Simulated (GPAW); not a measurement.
# TmBi (Fm-3m) in GPAW: convergence with density grid spacing (A)

Aim: find how far density grid spacing (A) must go before the results for TmBi settle, at PBE. This setting moves, with any that are tied to it; all else stays.

Program: GPAW 26.7.0. These are calculated values, not measurements. Logs are shortened: lines on timing, memory, paths and dates and some standing lists are left out, and cuts for length are marked. The log counts tension as positive stress, the text compression.

### Step 1. The structure

Symmetry: Fm-3m, No. 225, cubic system. The conventional cell has a = 6.240 Å, b = 6.240 Å, c = 6.240 Å, α = 90.00°, β = 90.00°, γ = 90.00°. Bi (site symmetry m-3m) is surrounded by 6 Tm at 3.12 Å. Tm (site symmetry m-3m) is surrounded by 6 Bi at 3.12 Å.

The cell comes from a database or a generator and needn't be the stable form of this composition.

### Step 2. With density grid spacing (A) 0.24

run.py

```python
from ase.dft.bandgap import bandgap
from ase.io import read, write
from ase.units import GPa
from gpaw import GPAW, PW

atoms = read('TmBi.xyz')
atoms.set_initial_magnetic_moments([0.0, 2.0])

calc = GPAW(mode=PW(800),
            h=0.24,
            xc='PBE',
            kpts={'size': (6, 6, 6), 'gamma': True},
            occupations={'name': 'fermi-dirac', 'width': 0.05},
            nbands=34,
            convergence={'density': 1e-05, 'energy': 1e-05},
            maxiter=100,
            txt='gpaw.txt')
atoms.calc = calc
energy = atoms.get_potential_energy()
forces = atoms.get_forces()
stress = atoms.get_stress()
calc.write('gs.gpw')
write('result.traj', atoms)
print(f'Energy: {energy:.6f} eV')
print('Forces (eV/A):')
print(forces.round(4))
print('Stress (GPa):', (stress / GPa).round(3))
print('Moments:', calc.get_magnetic_moments().round(3))
print('Fermi level:', round(calc.get_fermi_level(), 4), 'eV')
print(f'Gap: {bandgap(calc)[0]:.4f} eV, direct: {bandgap(calc, direct=True)[0]:.4f} eV')
```

TmBi.xyz

```xyz
2
Lattice="0.0000000000 3.1200419757 3.1200419757 3.1200419757 0.0000000000 3.1200419757 3.1200419757 3.1200419757 0.0000000000" Properties=species:S:1:pos:R:3 pbc="T T T"
Bi     0.0000000000      0.0000000000      0.0000000000
Tm     3.1200419757      3.1200419757      3.1200419757
```

Potentials or basis: GPAW PAW data sets (gpaw-data 1.2.1), pw.

Command:

```sh
$ OMP_NUM_THREADS=1 python run.py
```

gpaw.txt:

```text
__  _  _
 | _ |_)|_||  |
 |__||  | ||/\| - 26.7.0

Input parameters:
  mode=PW(ecut=800.0),
  convergence={'density': 1e-05, 'energy': 1e-05},
  h=0.24,
  kpts=MonkhorstPack(size=(6, 6, 6), gamma=True),
  maxiter=100,
  nbands=34,
  occupations=Occupations(name='fermi-dirac', width=0.05),
  xc=XC(name='PBE')

Diagonalizing LCAO Hamiltonian
Converting LCAO to pw mode

                Tm

       Bi

Atoms  # Å, Bohr magnetons
|   | symbol |        x |        y |        z |    initial magnetic moments |
|---|--------|----------|----------|----------|-----------------------------|
| 0 |     Bi | 0.000000 | 0.000000 | 0.000000 | ( 0.0000,  0.0000,  0.0000) |
| 1 |     Tm | 3.120042 | 3.120042 | 3.120042 | ( 0.0000,  0.0000,  2.0000) |

Unit cell  # Å
| periodic |        x |        y |        z |  lengths |    angles |
|----------|----------|----------|----------|----------|-----------|
|      yes | 0.000000 | 3.120042 | 3.120042 | 4.412406 | 60.000000 |
|      yes | 3.120042 | 0.000000 | 3.120042 | 4.412406 | 60.000000 |
|      yes | 3.120042 | 3.120042 | 0.000000 | 4.412406 | 60.000000 |

Number of symmetries: 48
Symmetry operations  # r_c * U_cc + t_c -> r_c
|    | kind |            matrix            |
|----|------|------------------------------|
|  0 |  σ   |  1, 0, 0,  1, 0,-1,  1,-1, 0 |
|  1 |  C2  |  1, 0, 0,  1,-1, 0,  1, 0,-1 |
|  2 |  E   |  1, 0, 0,  0, 1, 0,  0, 0, 1 |
|  3 |  σ   |  1, 0, 0,  0, 0, 1,  0, 1, 0 |
|  4 |  C4  |  1, 0,-1,  1, 0, 0,  1,-1, 0 |
|  5 |  S6  |  1, 0,-1,  1,-1, 0,  1, 0, 0 |
|  6 |  σ   |  1, 0,-1,  0, 1,-1,  0, 0,-1 |
|  7 |  C3  |  1, 0,-1,  0, 0,-1,  0, 1,-1 |
|  8 |  S6  |  1,-1, 0,  1, 0, 0,  1, 0,-1 |
|  9 |  C4  |  1,-1, 0,  1, 0,-1,  1, 0, 0 |
| 10 |  C3  |  1,-1, 0,  0,-1, 1,  0,-1, 0 |
| 11 |  σ   |  1,-1, 0,  0,-1, 0,  0,-1, 1 |
| 12 |  σ   |  0, 1, 0,  1, 0, 0,  0, 0, 1 |
| 13 |  C4  |  0, 1, 0,  0, 1,-1, -1, 1, 0 |
| 14 |  C3  |  0, 1, 0,  0, 0, 1,  1, 0, 0 |
| 15 |  S6  |  0, 1, 0, -1, 1, 0,  0, 1,-1 |
| 16 |  C2  |  0, 1,-1,  1, 0,-1,  0, 0,-1 |
| 17 |  σ   |  0, 1,-1,  0, 1, 0, -1, 1, 0 |
| 18 |  S4  |  0, 1,-1,  0, 0,-1,  1, 0,-1 |
| 19 |  C4  |  0, 1,-1, -1, 1, 0,  0, 1, 0 |
| 20 |  C3  |  0, 0, 1,  1, 0, 0,  0, 1, 0 |
| 21 |  σ   |  0, 0, 1,  0, 1, 0,  1, 0, 0 |
| 22 |  S6  |  0, 0, 1,  0,-1, 1, -1, 0, 1 |
| 23 |  C4  |  0, 0, 1, -1, 0, 1,  0,-1, 1 |
| 24 |  S4  |  0, 0,-1,  1, 0,-1,  0, 1,-1 |
| 25 |  C3  |  0, 0,-1,  0, 1,-1,  1, 0,-1 |
| 26 |  C2  |  0, 0,-1,  0,-1, 0, -1, 0, 0 |
| 27 |  S6  |  0, 0,-1, -1, 0, 0,  0,-1, 0 |
| 28 |  S4  |  0,-1, 1,  1,-1, 0,  0,-1, 0 |
| 29 |  C4  |  0,-1, 1,  0, 0, 1, -1, 0, 1 |
| 30 |  C2  |  0,-1, 1,  0,-1, 0,  1,-1, 0 |
| 31 |  σ   |  0,-1, 1, -1, 0, 1,  0, 0, 1 |
| 32 |  C3  |  0,-1, 0,  1,-1, 0,  0,-1, 1 |
| 33 |  S6  |  0,-1, 0,  0, 0,-1, -1, 0, 0 |
| 34 |  S4  |  0,-1, 0,  0,-1, 1,  1,-1, 0 |
| 35 |  C2  |  0,-1, 0, -1, 0, 0,  0, 0,-1 |
| 36 |  C2  | -1, 1, 0,  0, 1, 0,  0, 1,-1 |
| 37 |  S6  | -1, 1, 0,  0, 1,-1,  0, 1, 0 |
| 38 |  S4  | -1, 1, 0, -1, 0, 1, -1, 0, 0 |
| 39 |  C3  | -1, 1, 0, -1, 0, 0, -1, 0, 1 |
| 40 |  S6  | -1, 0, 1,  0, 0, 1,  0,-1, 1 |
| 41 |  C2  | -1, 0, 1,  0,-1, 1,  0, 0, 1 |
| 42 |  C3  | -1, 0, 1, -1, 1, 0, -1, 0, 0 |
| 43 |  S4  | -1, 0, 1, -1, 0, 0, -1, 1, 0 |
| 44 |  C2  | -1, 0, 0,  0, 0,-1,  0,-1, 0 |
| 45 |  i   | -1, 0, 0,  0,-1, 0,  0, 0,-1 |
| 46 |  σ   | -1, 0, 0, -1, 1, 0, -1, 0, 1 |
| 47 |  C2  | -1, 0, 0, -1, 0, 1, -1, 1, 0 |

BZ-sampling:
  Number of BZ points: 216
  Number of IBZ points: 16

  Monkhorst-Pack size: [6, 6, 6]
  Monkhorst-Pack shift: [0.08333333333333333, 0.08333333333333333, 0.08333333333333333]

K-points  # in reciprocal-cell coordinates
|     |                                coordinates |     weight |
|-----|--------------------------------------------|------------|
|   0 | (  0.00000000,   0.00000000,   0.00000000) | 0.00462963 |
|   1 | (  0.16666667,   0.16666667,   0.00000000) | 0.02777778 |
|   2 | (  0.16666667,   0.16666667,   0.16666667) | 0.03703704 |
|   3 | (  0.33333333,   0.16666667,   0.16666667) | 0.05555556 |
|   4 | (  0.33333333,   0.33333333,  -0.33333333) | 0.05555556 |
|   5 | (  0.33333333,   0.33333333,   0.00000000) | 0.02777778 |
|   6 | (  0.33333333,   0.33333333,   0.16666667) | 0.11111111 |
|   7 | (  0.33333333,   0.33333333,   0.33333333) | 0.03703704 |
|   8 | (  0.50000000,   0.33333333,  -0.33333333) | 0.11111111 |
|   9 | (  0.50000000,   0.33333333,  -0.16666667) | 0.05555556 |
| ... |                                            |            |
|  15 | (  0.50000000,   0.50000000,   0.50000000) | 0.01851852 |

Plane wave coefficients: 3143
Cutoff: 800.0 eV

Spin-components: 2 (collinear spins)
Bands:           34
Projectors:      14
Spin-degeneracy: 1
Datatype:        complex128

Parallelization:
  kpt:    1
  domain: 1
  band:   1

Density:
  Valence electrons: 38.0
  Components: 2
  Grid points: [20 20 20]
  Charge: 0.0  # |e|

Potential:
  Grid points: [20 20 20]

species:
  Bi:
    name:    Bismuth
    Z:       83.0
    valence: 15
    core:    68
    charge:  0.0  # [|e|]
    compensation charges:
      type: gauss
      rc: 0.38  # [Å]
      lmax: 2
    cutoffs:
      filter: 2.23  # [Å]
      core: 2.33  # [Å]
    projectors
    | kind |    occ | energy [eV] | rcut [Å] |
    |------|--------|-------------|----------|
    |   6s |  2.000 |     -14.385 |    1.286 |
    |   6p |  3.000 |      -4.580 |    1.275 |
    |   5d | 10.000 |     -27.119 |    1.349 |
    |    s |        |      12.827 |    1.286 |
    |    p |        |      22.631 |    1.275 |
    |    d |        |       0.093 |    1.349 |

    Using partial waves for Bi as LCAO basis

  Tm:
    name:    Thulium
    Z:       69.0
    valence: 23
    core:    46
    charge:  0.0  # [|e|]
    compensation charges:
      type: gauss
      rc: 0.35  # [Å]
      lmax: 2
    cutoffs:
      filter: 1.17  # [Å]
      core: 1.68  # [Å]
    projectors
    | kind |    occ | energy [eV] | rcut [Å] |
    |------|--------|-------------|----------|
    |   5s |  2.000 |     -53.378 |    1.164 |
    |   6s |  2.000 |      -3.876 |    1.164 |
    |   5p |  6.000 |     -26.904 |    1.164 |
    |   6p |  0.000 |      -1.121 |    1.164 |
    |   5d |  0.000 |      -0.790 |    1.164 |
    |   4f | 13.000 |      -3.087 |    1.164 |
    |    d |        |      26.422 |    1.164 |
    |    f |        |      24.124 |    1.164 |

    Using partial waves for Tm as LCAO basis

Reference energy: -954036.577600  # eV

eigensolver:
  PPCG
  Converge bands: occupied
  niter=2

density mixing:
  MSR1-Mixer
  Pratt-step length: 0.05
  Maximum mixing coefficient: 0.75
  Old densities: 10
  SVD Regularization: 0.005
  Good broyden scale: 1.0
  Trust region scale: 1.0
  Backstep threshold: 4.0
  History deletion threshold: 6.0
  Fourier metric: weight=20.0, sigma=0.015

occupation numbers:
  Fermi-Dirac:
    width: 0.0500  # eV

poisson solver:
  ecut: 6400.0  # eV

xc functional:
  name: PBE with 2 nearest neighbor stencil

convergence criteria:
- Maximum integral of absolute [dens]ity change: 1e-05 electrons / valence electron
- Maximum [total energy] change in last 3 cyles: 1e-05 eV / valence electron
- Maximum integral of absolute [eigenst]ate change: 4e-08 eV^2 / valence electron
maximum number of iterations: 100

SCF iterations
|iter     | |      energy | eigst |  dens |  magmom |
|---------|-|-------------|-------|-------|---------|
|iter:   1| |  -18.966324 | +0.24 |       |  +1.8283|
|iter:   2| |  -13.607483 | -1.55 | -0.83 |  +1.7516|
|iter:   3| | -104.727627 | +0.12 | -0.88 |  +0.8622|
|iter:   4| |  -10.868017 | +0.26 | -0.19 |  +1.0479|
|iter:   5| |   -7.668342 | -1.12 | -0.79 |  +1.3019|
|iter:   6| |   -7.740849 | -2.42 | -1.34 |  +1.3392|
|iter:   7| |   -8.028006 | -1.93 | -1.43 |  +1.1561|
|iter:   8| |   -7.647267 | -2.14 | -1.21 |  +1.2305|
|iter:   9| |   -7.658311 | -3.81 | -2.06 |  +1.2514|
|iter:  10| |   -7.653118 | -3.79 | -2.02 |  +1.2630|
|iter:  11| |   -7.663176 | -3.59 | -1.86 |  +1.2971|
|iter:  12| |   -7.663752 | -3.50 | -2.19 |  +1.3335|
|iter:  13| |   -7.658761 | -3.72 | -1.83 |  +1.3964|
|iter:  14| |   -7.658788 | -3.99 | -2.39 |  +1.4426|
|iter:  15| |   -7.658267 | -4.91 | -2.21 |  +1.4671|
|iter:  16| |   -7.658897 | -5.34 | -2.66 |  +1.4792|
|iter:  17| |   -7.658770 | -6.94 | -3.56 |  +1.4797|
|iter:  18| |   -7.658799c| -7.95c| -4.11 |  +1.4804|
|iter:  19| |   -7.658793c| -7.68c| -4.57 |  +1.4806|
|iter:  20| |   -7.658793c| -8.27c| -5.07c|  +1.4807|

Converged in 20 steps
Energy contributions relative to reference atoms: (reference = -954036.577600)

Energy contributions:
  Kinetic:         -30.397300
  Coulomb:          29.181830
  Zero:             -0.837107
  External:          0.000000
  Xc:               -5.538121
  Entropy:          -0.136189
  Spinorbit:         0.000000
  ----------------------------
  Free energy:      -7.726887
  Extrapolated:     -7.658793

dipole moment: (-24.241267, -24.241267, -24.241267)  # |e|*Ang

Total magnetic moment: (0.000000, 0.000000, 1.480717)

Local magnetic moments
|        x |        y |        z |
|----------|----------|----------|
| 0.000000 | 0.000000 | 0.026807 |  # Bi   0
| 0.000000 | 0.000000 | 1.374238 |  # Tm   1

Fermi level: 7.044
Eigenvalues  # (at kpt = [0.000, 0.000, 0.000])
| band index |      eig [eV] | occ [0-1] |      eig [eV] | occ [0-1] |
|------------|---------------|-----------|---------------|-----------|
|          0 |       -43.021 |     1.000 |       -42.427 |     1.000 |
|        ... |               |           |               |           |
|          9 |        -3.741 |     1.000 |        -3.692 |     1.000 |
|         10 |         5.718 |     1.000 |         6.717 |     0.999 |
|         11 |         5.718 |     1.000 |         6.717 |     0.999 |
|         12 |         5.718 |     1.000 |         6.717 |     0.999 |
|         13 |         5.906 |     1.000 |         6.907 |     0.939 |
|         14 |         5.906 |     1.000 |         6.966 |     0.826 |
[... 8 lines left out ...]
|         23 |        10.134 |     0.000 |        10.198 |     0.000 |
|         24 |        10.500 |     0.000 |        10.638 |     0.000 |
|        ... |               |           |               |           |
|         33 |        23.519 |     0.000 |        23.616 |     0.000 |

No gap
No difference between direct/indirect transitions

Forces  # eV/Ang
|       x |       y |       z |
|---------|---------|---------|
| 0.00000 | 0.00000 | 0.00000 |  # Bi   0
| 0.00000 | 0.00000 | 0.00000 |  # Tm   1

Stress tensor  # eV/Ang^3
|         x |         y |         z |
|-----------|-----------|-----------|
| -0.022765 | -0.000000 | -0.000000 |
| -0.000000 | -0.022765 |  0.000000 |
| -0.000000 |  0.000000 | -0.022765 |

# Writing to gs.gpw (mode='')
```

It took 68 s on 1 thread of Arm Neoverse V2, shared host; peak memory 0.23 GiB.

What came out:

* Free energy: -7.7269 eV
* Pressure: 3.6 GPa
* Band gap on the k mesh: none (metal or under the smearing width)
* Net moment: 1.48 μB per cell
* Site moments: Bi +0.03; Tm +1.37 μB

### Step 3. With density grid spacing (A) 0.2

run.py: that of step 2 with these lines changed.

```diff
@@ -9,3 +9,3 @@
 calc = GPAW(mode=PW(800),
-            h=0.24,
+            h=0.2,
             xc='PBE',
```

TmBi.xyz is that of step 2.

Potentials or basis: GPAW PAW data sets (gpaw-data 1.2.1), pw.

Command:

```sh
$ OMP_NUM_THREADS=1 python run.py
```

Wall time 94 s (1 thread of Arm Neoverse V2, shared host); peak memory 0.24 GiB.

What came out:

| Quantity | Value |
| --- | --- |
| Free energy | -7.7278 eV |
| Pressure | 3.7 GPa |
| Band gap on the k mesh | none (metal or under the smearing width) |
| Net moment | 1.48 μB per cell |
| Site moments | Bi +0.03; Tm +1.37 μB |

### Step 4. With density grid spacing (A) 0.17

run.py: that of step 3 with these lines changed.

```diff
@@ -9,3 +9,3 @@
 calc = GPAW(mode=PW(800),
-            h=0.2,
+            h=0.17,
             xc='PBE',
```

TmBi.xyz is that of step 3.

Command:

```sh
$ OMP_NUM_THREADS=1 python run.py
```

Run time: 2 min. Hardware: 1 thread of Arm Neoverse V2, shared host; peak memory 0.26 GiB.

What came out:

- Free energy: -7.7279 eV
- Pressure: 3.7 GPa
- Band gap on the k mesh: none (metal or under the smearing width)
- Net moment: 1.48 μB per cell
- Site moments: Bi +0.03; Tm +1.37 μB

### Step 5. With density grid spacing (A) 0.15

run.py: that of step 4 with these lines changed.

```diff
@@ -9,3 +9,3 @@
 calc = GPAW(mode=PW(800),
-            h=0.17,
+            h=0.15,
             xc='PBE',
```

TmBi.xyz is that of step 4.

Command:

```sh
$ OMP_NUM_THREADS=1 python run.py
```

Wall time 2.5 min (1 thread of Arm Neoverse V2, shared host); peak memory 0.28 GiB.

The run converged. Its results:

- Free energy: -7.7278 eV
- Pressure: 3.7 GPa
- Band gap on the k mesh: none (metal or under the smearing width)
- Net moment: 1.48 μB per cell
- Site moments: Bi +0.03; Tm +1.37 μB

### Step 6. With density grid spacing (A) 0.13

run.py: that of step 5 with these lines changed.

```diff
@@ -9,3 +9,3 @@
 calc = GPAW(mode=PW(800),
-            h=0.15,
+            h=0.13,
             xc='PBE',
```

TmBi.xyz is that of step 5.

Potentials or basis: GPAW PAW data sets (gpaw-data 1.2.1), pw.

Command:

```sh
$ OMP_NUM_THREADS=1 python run.py
```

Wall time 3.4 min (1 thread of Arm Neoverse V2, shared host); peak memory 0.32 GiB.

It converged, with:

| Item | Value |
| --- | --- |
| Free energy | -7.7276 eV |
| Pressure | 3.7 GPa |
| Band gap on the k mesh | none (metal or under the smearing width) |
| Net moment | 1.48 μB per cell |
| Site moments | Bi +0.03; Tm +1.37 μB |

### Step 7. With density grid spacing (A) 0.11

run.py: that of step 6 with these lines changed.

```diff
@@ -9,3 +9,3 @@
 calc = GPAW(mode=PW(800),
-            h=0.13,
+            h=0.11,
             xc='PBE',
```

TmBi.xyz is that of step 6.

Command:

```sh
$ OMP_NUM_THREADS=1 python run.py
```

Wall time 5.5 min (1 thread of Arm Neoverse V2, shared host); peak memory 0.41 GiB.

It converged, with:

| Item | Value |
| --- | --- |
| Free energy | -7.7275 eV |
| Pressure | 3.7 GPa |
| Band gap on the k mesh | none (metal or under the smearing width) |
| Net moment | 1.48 μB per cell |
| Site moments | Bi +0.03; Tm +1.37 μB |

### Step 8. With density grid spacing (A) 0.09

run.py: that of step 7 with these lines changed.

```diff
@@ -9,3 +9,3 @@
 calc = GPAW(mode=PW(800),
-            h=0.11,
+            h=0.09,
             xc='PBE',
```

TmBi.xyz is that of step 7.

Command:

```sh
$ OMP_NUM_THREADS=1 python run.py
```

It took 7 min on 1 thread of Arm Neoverse V2, shared host.

The run was cut off at its time limit.

### Step 9. Result

```tsv
density grid spacing (A)	energy less the tightest run, at zero smearing (meV/atom)	SCF cycles	CPU time (s)	peak memory (GiB)
0.24	0.33	20	68	0.23
0.2	-0.14	21	94	0.24
0.17	-0.17	21	120	0.26
0.15	-0.10	21	150	0.28
0.13	-0.04	21	200	0.32
0.11	0.00	21	330	0.41
0.09	timed out after 420 s	-	-	-
```

Against the tightest run, the energy stays within 1 meV/atom from 0.24 on. The tightest run that finished is the yardstick and may itself not be fully converged.

Caveats: one-centre terms of the f shell are cut off; the magnetic or orbital state may not be the lowest; spin-orbit coupling is left out, which moves the levels of the heavy elements; without U or exact exchange the f levels are misplaced, which can close gaps and shift moments and volumes.
